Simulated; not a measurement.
**Stress against strain in AlN**

```
CELL_PARAMETERS angstrom
0.00000 1.97800 1.97800
1.97800 0.00000 1.97800
1.97800 1.97800 0.00000
ATOMIC_POSITIONS crystal
Al 0.00000 0.00000 0.00000
N 0.50000 0.50000 0.50000
```

Atoms are numbered in the order listed.

The cell comes from COD entry 1523095, which wasn't checked; take it as a given geometry.

Level of theory: DFT, PBE, all-electron LAPW, scalar-relativistic.

The runs use a Γ-centred 10×10×10 k mesh, Fermi–Dirac smearing of 0.02 eV, basis error target 1 meV/atom, no spin polarisation.

The strain is applied along the Cartesian axes of the cell as listed (the other components stay zero). Fractional coordinates are held (clamped ions).

σ is the change of stress from the unstrained cell, whose pressure is 25.5 GPa (positive in compression); in σ tension is positive, so slopes are stress–strain coefficients at that pressure.

Only quantities that a quadratic follows smoothly over the whole series are listed; rougher ones are left out.

```
    εzz  σzz (GPa)  σxx (GPa)
-0.0300     -22.14      -6.62
-0.0200     -13.97      -4.33
 0.0000       0.00       0.00
 0.0100       5.94       2.04
 0.0200      11.27       4.00
 0.0300      16.03       5.89
```

Fit the series and read off the stiffness at zero strain.

Least-squares fits y = p0 + p1 x + p2 x² to the rows give σzz (GPa): p1 = 634, p2 = -3400; σxx (GPa): p1 = 208, p2 = -400. So C11 = 634 GPa and C12 = 208 GPa, which gives B = (C11 + 2 C12)/3 = 350 GPa.

One run, at εzz = -0.0100, is withheld. Predict its row.

The fits give -6.70, -2.13; the run gave -6.61, -2.12.

Time and hardware: 7 timed runs behind this (inputs of 2 atoms) took 5.4 to 7.7 s of wall time each (median 6 s), on one thread of Intel Xeon 6975P-C (Granite Rapids), where recorded. Some hosts were shared with other jobs. The program was a development build.
